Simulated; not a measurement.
TiRh3:

```xyz
4
Lattice="3.8220 0.0000 0.0000 0.0000 3.8220 0.0000 0.0000 0.0000 3.8220" Properties=species:S:1:pos:R:3 pbc="T T T"
Rh    1.9110    1.9110    0.0000
Rh    1.9110    0.0000    1.9110
Rh    0.0000    1.9110    1.9110
Ti    0.0000    0.0000    0.0000
```

Base run:

```yaml
Program: an electronic-structure code
Functional: LDA
Potentials_or_basis: all-electron LAPW, scalar-relativistic
Cutoff: 254 eV (chosen from the basis error)
Basis_error_allowed: 0.002 eV/atom
k_mesh: 7 × 7 × 7
Occupations: fermi-dirac, width 0.05 eV
Spin: no spin polarisation
```

Its results: pressure -10.1 GPa.

Problem. The run is repeated on the same cell with these changes: functional from LDA to r2SCAN. What comes out?

Solution. Pressure -0.1 GPa.

Of two timed runs behind this (inputs of 4 atoms), the shorter took 21 s of wall time and the longer 28 s, on 2 threads of AMD EPYC 7R43 (Zen 3). The hosts were shared, and the program was a development build.
